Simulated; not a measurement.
# BaSn5 (P6/mmm): reference runs

How does BaSn5 come out in PBE? The cell is run as given and disturbed.

Program: an electronic-structure code. These are calculated values, not measurements. Logs are shortened: lines on timing, memory, paths and dates and some standing lists are left out, and cuts for length are marked.

## (1) Starting point

It takes space group P6/mmm (No. 191, hexagonal). Conventional cell: a = 5.387 Å, b = 5.387 Å, c = 7.313 Å, α = 90.00°, β = 90.00°, γ = 120.00°. Ba (site symmetry 6/mmm) is surrounded by 14 Sn at 3.66 to 3.79 Å. Sn (site symmetry 3m) has 4 Sn at 2.98 to 3.11 Å as nearest neighbours. Around Sn (site symmetry 6/mmm) lie 12 Sn at 3.45 Å and 2 Ba at 3.66 Å.

The cell is a database's computed one.

## (2) Single point, PBE

The input, input.yaml:

```yaml
crystal:
  lattice:
    - [5.3873463238, 0.0, 0.0]
    - [-2.6936731619, 4.6655787754, 0.0]
    - [0.0, 0.0, 7.31305726]
  atoms:
    - { symbol: Ba, position: [0.0, 0.0, 0.5] }
    - { symbol: Sn, position: [0.3333333333, 0.6666666667, 0.79599496] }
    - { symbol: Sn, position: [0.3333333333, 0.6666666667, 0.20400504] }
    - { symbol: Sn, position: [0.6666666667, 0.3333333333, 0.20400504] }
    - { symbol: Sn, position: [0.0, 0.0, 0.0] }
    - { symbol: Sn, position: [0.6666666667, 0.3333333333, 0.79599496] }
hamiltonian:
  xc: pbe
  pseudopotentials: { kind: paw }
kpoints:
  mp_grid: { grid: [6, 6, 4] }
scf:
  occupations: { method: fermi_dirac, width: 0.05 }
output:
  forces: true
  stress: true
  eigenvalues: true
```

Potentials or basis: built-in PAW.

Run with:

```
$ dft run input.yaml --threads 2 --pin off --max-ram 5120MiB --backend cpu --events-out ev --progress --plain --runs-dir out
```

Output:

```text
Warning: RAYON_NUM_THREADS=2 ignored (pool sized by the plan → 2); use --threads N
Engine: dft, aarch64-unknown-linux-gnu
Pseudopotentials: kind: paw
Pseudopotential: Ba, paw, valence charge 10, recommended cutoff 420 eV (normal), Ba.paw
Pseudopotential: Sn, paw, valence charge 14, recommended cutoff 420 eV (normal), Sn.paw
Functional definition: PBE
  parameter kappa = 0.804
  parameter beta = 0.06672455060314922
  exchange = pbe_x(kappa = kappa, mu = beta*pi^2/3)
  correlation = pbe_c(beta = beta)
Crystal: 6 atoms, lattice volume = 183.814 Å³
Basis set: ecut = 420 eV, 3547 PW (Γ), exchange–correlation on 80×80×100 points (8 copies of the dense FFT grid, shifted against one another)
Bands: 48, of which v1, the nominal top of the filled ones, is band 40 counted from 1 (39 counted from 0)
Symmetry: 24 space group operations
Space group: P6/mmm (ITA 191), of the structure as read, at distance tolerance 5.7e-5 Å
k-points: 21 of 144
Non-local potential: Ba, projectors of the file, l = 0: 3, l = 1: 2, l = 2: 2, l = 3: 2
Non-local potential: Sn, projectors of the file, l = 0: 2, l = 1: 2, l = 2: 2, l = 3: 2
PAW form: soft (Blöchl's): semilocal exchange-correlation on the pseudo side does not see the compensation charge
PAW one-centre angular grid: Ba, 194 points (default); XC on 64 Gauss nodes
PAW one-centre angular grid: Sn, 590 points (default); XC on 64 Gauss nodes
Initial density: superposition of atomic densities (neutral atoms: chi_scale 0, normalization atom), corrected by the library's trained network
Initial wavefunctions: pseudopotential atomic-orbital guess
Functional: x = pbe(κ = 0.804, μ = 0.2195149727645171), c = pbe(β = 0.06672455060314922)
SCF iter   1: F=—  HF=-36072.443504 eV  |F-HF|=—  |Δ(HF+E_count)|=         —  Δρ=1.84e-3  dr2=1.52e-2  ethr=1.77e-3  ⟨swp⟩=9.3  Hψ=4624  notcnv=0  defer=2
preconditioner: auto → Kerker (q_TF=auto, 2.375 Å⁻¹)  [metal: Δε(μ)=0.125 eV  Ē_g=18.079 eV  σ=0.050 eV  W_gap=0.48  n_scr=40 (ndim 8)  ℏωp=24.2 eV  f_vac=0.000  D(μ)=3.23/eV (n_scr^D=22)]
SCF iter   2: F=—  HF=-36072.438070 eV  |F-HF|=—  |Δ(HF+E_count)|=   5.43e-3  Δρ=1.23e-3  dr2=7.18e-3  ethr=1.90e-5  ⟨swp⟩=2.6  Hψ=1863  notcnv=0  defer=6
SCF iter   3: F=—  HF=-36072.436997 eV  |F-HF|=—  |Δ(HF+E_count)|=   1.07e-3  Δρ=4.61e-4  dr2=6.55e-4  ethr=8.97e-6  ⟨swp⟩=2.1  Hψ=1306  notcnv=0  defer=6
SCF iter   4: F=—  HF=-36072.436768 eV  |F-HF|=—  |Δ(HF+E_count)|=   2.29e-4  Δρ=1.71e-4  dr2=1.68e-4  ethr=8.18e-7  ⟨swp⟩=2.3  Hψ=1775  notcnv=0  defer=7
SCF iter   5: F=—  HF=-36072.436751 eV  |F-HF|=—  |Δ(HF+E_count)|=   1.61e-5  Δρ=8.05e-5  dr2=3.72e-5  ethr=2.09e-7  ⟨swp⟩=2.5  Hψ=1755  notcnv=0  defer=7
SCF iter   6: F=—  HF=-36072.436740 eV  |F-HF|=—  |Δ(HF+E_count)|=   1.12e-5  Δρ=3.36e-5  dr2=3.30e-6  ethr=4.66e-8  ⟨swp⟩=2.0  Hψ=1124  notcnv=0  defer=7
SCF iter   7: F=—  HF=-36072.436739 eV  |F-HF|=—  |Δ(HF+E_count)|=   1.14e-6  Δρ=5.95e-6  dr2=1.31e-7  ethr=4.13e-9  ⟨swp⟩=2.0  Hψ=1801  notcnv=0  defer=7
SCF iter   8: F=-36072.436739 eV  HF=-36072.436739 eV  |F-HF|=1.69e-8  |Δ(HF+E_count)|=   2.55e-8  Δρ=2.49e-6  dr2=1.99e-8  ethr=1.25e-10  ⟨swp⟩=10.1  Hψ=4740  notcnv=0
SCF 1 converged in 8 iterations: F = -36072.436739 eV  dr2 = 1.99e-8
SCF converged after 8 iterations
Free energy (F): -36072.436739 eV
Harris-Foulkes:  -36072.436739 eV  (|F-HF|=1.69e-8)
Internal energy: -36072.410147 eV  (E = F + TS)
E sigma→0 (E₀):  -36072.423443 eV
Entropy (-TS):   -0.026592 eV (-4.432 meV/atom)
Fermi energy:    9.963844 eV
--- Per-component energies (eV) ---
  E_band       = -496.795994
  E_kinetic    = 1101.076766
  E_local      = -5508.918536  (includes V_loc(G=0)·N_el)
  E_nonlocal   = -105.626833
  E_hartree    = 3220.953807
  E_xc         = -2082.032686
  E_vxc        = -617.208039  (∫ρ·V_xc dr)
  E_paw        = -25904.765266  (= ΣΔE_a)
  E_vpaw       = -1808.040022  (= ΣTr[D̂ρ^β])
  E_aug_tail   = -0.000004  (compensation charges beyond the density's cutoff)
  E_ewald      = -6793.097396
  E_smearing   = -0.026592  (= −TS)
  E_closure    = 0.000000  (closes the sum)
  Σ components = -36072.436739   (vs F -36072.436739, Δ=0.00e0)
--- Forces (eV/Å), atoms counted from 1 ---
  atom   1  Ba     0.00000000    -0.00000000     0.00000000
  atom   2  Sn     0.00000000     0.00000000    -0.01572542
  atom   3  Sn     0.00000000     0.00000000     0.01572542
  atom   4  Sn     0.00000000    -0.00000000     0.01572542
  atom   5  Sn     0.00000000    -0.00000000     0.00000000
  atom   6  Sn     0.00000000    -0.00000000    -0.01572542
  max |Σ_I F_I| component: 7.40e-17 eV/Å
--- Stress (GPa, compression-positive) ---
        1.406907       0.000000       0.000000
        0.000000       1.406907       0.000000
        0.000000       0.000000      -0.726745
  P = ⅓ Tr σ = 0.6957 GPa (6.957 kbar)
--- Band table (eV; the first three rows and the last of 21) ---
  k-point 0: bands = ["-18.1997", "-11.5006", "-11.4391", "-11.4391", "-11.4057", "-11.4057", "-11.3939", "-11.3939", "-11.3832", "-11.3597", "-11.3597", "-11.3289", "-11.3289", "-11.3189", "-11.3189", "-11.3153", "-11.3153", "-11.2936", "-11.2917", "-11.2917", "-11.2782", "-11.2694", "-11.2694", "-11.2166", "-11.2166", "-11.1576", "-3.5265", "-3.4213", "-3.4213", "-0.5799", "2.1802", "4.4018", "4.7901", "6.9411", "7.1098", "7.4282", "7.4282", "8.3702", "8.3702", "9.1899", "9.1899", "10.2043", "10.5055", "10.5550", "10.5550", "12.2214", "12.2214", "12.3535"]
  k-point 1: bands = ["-18.1996", "-11.4981", "-11.4384", "-11.4384", "-11.4057", "-11.4057", "-11.3940", "-11.3940", "-11.3805", "-11.3599", "-11.3599", "-11.3281", "-11.3281", "-11.3200", "-11.3200", "-11.3150", "-11.3150", "-11.2961", "-11.2914", "-11.2914", "-11.2789", "-11.2702", "-11.2702", "-11.2167", "-11.2167", "-11.1604", "-3.5450", "-3.4208", "-3.4208", "-0.4466", "1.8636", "4.6465", "4.8509", "6.8359", "7.3994", "7.5519", "7.5519", "8.2431", "8.2431", "8.8635", "8.8635", "9.5082", "10.8419", "11.0262", "11.0262", "11.8789", "12.7649", "12.7649"]
  k-point 2: bands = ["-18.1995", "-11.4955", "-11.4376", "-11.4376", "-11.4056", "-11.4056", "-11.3941", "-11.3941", "-11.3777", "-11.3600", "-11.3600", "-11.3273", "-11.3273", "-11.3210", "-11.3210", "-11.3147", "-11.3147", "-11.2987", "-11.2912", "-11.2912", "-11.2797", "-11.2710", "-11.2710", "-11.2169", "-11.2169", "-11.1633", "-3.5629", "-3.4204", "-3.4204", "-0.2888", "1.5611", "4.8622", "4.9218", "6.5932", "7.7407", "7.7407", "8.1376", "8.1376", "8.3669", "8.4677", "8.5102", "8.5102", "10.8874", "11.6958", "11.8025", "11.8025", "12.7968", "12.7968"]
  k-point 20: bands = ["-18.1968", "-11.4833", "-11.4741", "-11.4741", "-11.4698", "-11.4244", "-11.3818", "-11.3818", "-11.3812", "-11.3812", "-11.3520", "-11.3520", "-11.3281", "-11.3169", "-11.3157", "-11.3157", "-11.2800", "-11.2800", "-11.2724", "-11.2724", "-11.2694", "-11.2505", "-11.2307", "-11.2238", "-11.1845", "-11.1845", "-3.4970", "-3.4970", "-3.4842", "1.6094", "1.6094", "2.5955", "3.4342", "3.4342", "6.3651", "8.6954", "8.6954", "8.7780", "9.4998", "9.4998", "10.5968", "10.5968", "10.7901", "12.3172", "12.3172", "14.3005", "14.3005", "14.3026"]
```

Wall time 6 s (2 threads of Arm Neoverse V1, shared host); peak memory 0.53 GiB.

What came out:

| Property | Result |
| --- | --- |
| Free energy | -36072.4367 eV |
| Pressure | 0.7 GPa |
| Largest force | 0.016 eV/Å |
| Band gap on the k mesh | none (metal or under the smearing width) |

Forces in eV/Å, atoms in the order of the input:
```
Ba   0.000  0.000  0.000
Sn   0.000  0.000 -0.016
Sn   0.000  0.000  0.016
Sn   0.000  0.000  0.016
Sn   0.000  0.000  0.000
Sn   0.000  0.000 -0.016
```

Spin-orbit coupling is left out, which matters for the levels of Ba.

## (3) Single point, PBE (atoms moved at random, drawn with an rms of 0.05 Å)

The input, input.yaml:

```yaml
crystal:
  lattice:
    - [5.3873463238, 0.0, 0.0]
    - [-2.6936731619, 4.6655787754, 0.0]
    - [0.0, 0.0, 7.31305726]
  atoms:
    - { symbol: Ba, position: [0.003444, 0.006418, 0.494755] }
    - { symbol: Sn, position: [0.327814, 0.667383, 0.79227] }
    - { symbol: Sn, position: [0.327542, 0.66059, 0.209145] }
    - { symbol: Sn, position: [0.667753, 0.330587, 0.202912] }
    - { symbol: Sn, position: [0.000144, 0.005557, 0.000644] }
    - { symbol: Sn, position: [0.669058, 0.33879, 0.79521] }
hamiltonian:
  xc: pbe
  pseudopotentials: { kind: paw }
kpoints:
  mp_grid: { grid: [6, 6, 4] }
scf:
  occupations: { method: fermi_dirac, width: 0.05 }
output:
  forces: true
  stress: true
  eigenvalues: true
```

Potentials or basis: built-in PAW.

Run with:

```
$ dft run input.yaml --threads 2 --pin off --max-ram 5120MiB --backend cpu --events-out ev --progress --plain --runs-dir out
```

Output:

```text
Warning: RAYON_NUM_THREADS=2 ignored (pool sized by the plan → 2); use --threads N
[... 9 set-up lines as earlier in the session ...]
Crystal: 6 atoms, lattice volume = 183.814 Å³
Basis set: ecut = 420 eV, 3547 PW (Γ), exchange–correlation on 80×80×100 points (8 copies of the dense FFT grid, shifted against one another)
Bands: 48, of which v1, the nominal top of the filled ones, is band 40 counted from 1 (39 counted from 0)
Symmetry: 1 space group operations
Space group: P1 (ITA 1), of the structure as read, at distance tolerance 5.7e-5 Å
k-points: 76 of 144 (time reversal used)
[... 8 set-up lines as earlier in the session ...]
SCF iter   1: F=—  HF=-36072.428196 eV  |F-HF|=—  |Δ(HF+E_count)|=         —  Δρ=1.83e-3  dr2=1.43e-2  ethr=1.77e-3  ⟨swp⟩=9.3  Hψ=16916  notcnv=0  defer=2
preconditioner: auto → Kerker (q_TF=auto, 2.375 Å⁻¹)  [metal: Δε(μ)=0.001 eV  Ē_g=18.067 eV  σ=0.050 eV  W_gap=0.01  n_scr=40 (ndim 8)  ℏωp=24.2 eV  f_vac=0.000  D(μ)=3.01/eV (n_scr^D=22)]
SCF iter   2: F=—  HF=-36072.422948 eV  |F-HF|=—  |Δ(HF+E_count)|=   5.25e-3  Δρ=1.21e-3  dr2=6.53e-3  ethr=1.79e-5  ⟨swp⟩=2.7  Hψ=7090  notcnv=0  defer=15
SCF iter   3: F=—  HF=-36072.422073 eV  |F-HF|=—  |Δ(HF+E_count)|=   8.75e-4  Δρ=4.61e-4  dr2=6.33e-4  ethr=8.16e-6  ⟨swp⟩=2.6  Hψ=5733  notcnv=0  defer=15
SCF iter   4: F=—  HF=-36072.421853 eV  |F-HF|=—  |Δ(HF+E_count)|=   2.20e-4  Δρ=1.70e-4  dr2=1.48e-4  ethr=7.91e-7  ⟨swp⟩=2.4  Hψ=6409  notcnv=0  defer=15
SCF iter   5: F=—  HF=-36072.421842 eV  |F-HF|=—  |Δ(HF+E_count)|=   1.12e-5  Δρ=7.68e-5  dr2=3.40e-5  ethr=1.85e-7  ⟨swp⟩=2.0  Hψ=6493  notcnv=0  defer=15
SCF iter   6: F=—  HF=-36072.421837 eV  |F-HF|=—  |Δ(HF+E_count)|=   4.47e-6  Δρ=3.56e-5  dr2=3.86e-6  ethr=4.25e-8  ⟨swp⟩=2.0  Hψ=4040  notcnv=0  defer=15
SCF iter   7: F=—  HF=-36072.421836 eV  |F-HF|=—  |Δ(HF+E_count)|=   1.33e-6  Δρ=7.79e-6  dr2=2.29e-7  ethr=4.83e-9  ⟨swp⟩=2.0  Hψ=6498  notcnv=0  defer=15
SCF iter   8: F=-36072.421836 eV  HF=-36072.421836 eV  |F-HF|=3.38e-8  |Δ(HF+E_count)|=   5.05e-8  Δρ=3.20e-6  dr2=3.59e-8  ethr=1.25e-10  ⟨swp⟩=10.4  Hψ=17790  notcnv=0
SCF 1 converged in 8 iterations: F = -36072.421836 eV  dr2 = 3.59e-8
SCF converged after 8 iterations
Free energy (F): -36072.421836 eV
Harris-Foulkes:  -36072.421836 eV  (|F-HF|=3.38e-8)
Internal energy: -36072.396845 eV  (E = F + TS)
E sigma→0 (E₀):  -36072.409340 eV
Entropy (-TS):   -0.024991 eV (-4.165 meV/atom)
Fermi energy:    9.947402 eV
--- Per-component energies (eV) ---
  E_band       = -496.905560
  E_kinetic    = 1100.844106
  E_local      = -5464.630091  (includes V_loc(G=0)·N_el)
  E_nonlocal   = -105.666604
  E_hartree    = 3198.691548
  E_xc         = -2081.980496
  E_vxc        = -617.116237  (∫ρ·V_xc dr)
  E_paw        = -25904.577637  (= ΣΔE_a)
  E_vpaw       = -1807.737906  (= ΣTr[D̂ρ^β])
  E_aug_tail   = -0.000004  (compensation charges beyond the density's cutoff)
  E_ewald      = -6815.077666
  E_smearing   = -0.024991  (= −TS)
  E_closure    = -0.000000  (closes the sum)
  Σ components = -36072.421836   (vs F -36072.421836, Δ=0.00e0)
--- Forces (eV/Å), atoms counted from 1 ---
  atom   1  Ba    -0.01748901    -0.06087976     0.15348322
  atom   2  Sn     0.10898681     0.06721127     0.14652108
  atom   3  Sn     0.08106768     0.10811714    -0.18836232
  atom   4  Sn    -0.10169903    -0.00291384    -0.00153168
  atom   5  Sn     0.01214792    -0.04296824    -0.07498515
  atom   6  Sn    -0.08301572    -0.06856929    -0.03512907
  max |Σ_I F_I| component: 3.92e-6 eV/Å
--- Stress (GPa, compression-positive) ---
        1.507893       0.169750      -0.019370
        0.169750       1.288369       0.023876
       -0.019370       0.023877      -1.028391
  P = ⅓ Tr σ = 0.5893 GPa (5.893 kbar)
--- Band table (eV; the first three rows and the last of 76) ---
  k-point 0: bands = ["-18.1854", "-11.4971", "-11.4434", "-11.4402", "-11.4133", "-11.4055", "-11.4036", "-11.3944", "-11.3772", "-11.3700", "-11.3645", "-11.3339", "-11.3297", "-11.3269", "-11.3246", "-11.3222", "-11.3155", "-11.3047", "-11.3022", "-11.2994", "-11.2908", "-11.2802", "-11.2737", "-11.2262", "-11.2256", "-11.1687", "-3.5200", "-3.4135", "-3.4075", "-0.5425", "2.1597", "4.3624", "4.8378", "6.9757", "7.0812", "7.3828", "7.5019", "8.3432", "8.4544", "9.1034", "9.2340", "10.1967", "10.4567", "10.4980", "10.6018", "12.2204", "12.2482", "12.3584"]
  k-point 1: bands = ["-18.1853", "-11.4944", "-11.4426", "-11.4395", "-11.4132", "-11.4054", "-11.4037", "-11.3944", "-11.3742", "-11.3702", "-11.3647", "-11.3331", "-11.3307", "-11.3266", "-11.3252", "-11.3220", "-11.3152", "-11.3074", "-11.3019", "-11.2990", "-11.2915", "-11.2811", "-11.2745", "-11.2263", "-11.2258", "-11.1717", "-3.5383", "-3.4130", "-3.4071", "-0.4054", "1.8364", "4.6173", "4.9036", "6.8005", "7.4273", "7.5082", "7.6268", "8.2119", "8.3251", "8.7829", "8.9013", "9.4868", "10.8446", "10.9471", "11.0758", "11.8678", "12.7576", "12.7970"]
  k-point 2: bands = ["-18.1852", "-11.4917", "-11.4418", "-11.4387", "-11.4132", "-11.4053", "-11.4038", "-11.3945", "-11.3712", "-11.3703", "-11.3648", "-11.3327", "-11.3314", "-11.3271", "-11.3249", "-11.3218", "-11.3149", "-11.3102", "-11.3016", "-11.2987", "-11.2922", "-11.2820", "-11.2754", "-11.2265", "-11.2260", "-11.1748", "-3.5560", "-3.4126", "-3.4067", "-0.2410", "1.5258", "4.8428", "4.9815", "6.5494", "7.7007", "7.8275", "8.1035", "8.2233", "8.4044", "8.4252", "8.4365", "8.5316", "10.8719", "11.7068", "11.7276", "11.8664", "12.7647", "12.8130"]
  k-point 75: bands = ["-18.1828", "-11.4859", "-11.4721", "-11.4602", "-11.4563", "-11.4357", "-11.4114", "-11.3985", "-11.3854", "-11.3719", "-11.3561", "-11.3490", "-11.3485", "-11.3215", "-11.3122", "-11.3032", "-11.3015", "-11.2804", "-11.2774", "-11.2756", "-11.2728", "-11.2628", "-11.2524", "-11.2337", "-11.2062", "-11.1929", "-3.5298", "-3.4839", "-3.4301", "1.0344", "1.7387", "2.9049", "3.7126", "4.1334", "6.0431", "7.8420", "8.0943", "8.1874", "9.6015", "10.7465", "10.9950", "11.3674", "11.7616", "12.0762", "12.1950", "12.6060", "13.2790", "13.3745"]
```

Run time: 31 s. Hardware: 2 threads of Arm Neoverse V1, shared host; peak memory 0.72 GiB.

What came out:

```yaml
Free_energy: -36072.4218 eV
Pressure: 0.6 GPa
Largest_force: 0.232 eV/Å
Band_gap_on_the_k_mesh: none (metal or under the smearing width)
```

Forces on the atoms (eV/Å):
```
Ba  -0.017 -0.061  0.153
Sn   0.109  0.067  0.147
Sn   0.081  0.108 -0.188
Sn  -0.102 -0.003 -0.002
Sn   0.012 -0.043 -0.075
Sn  -0.083 -0.069 -0.035
```

Spin-orbit coupling is left out, which matters for the levels of Ba.
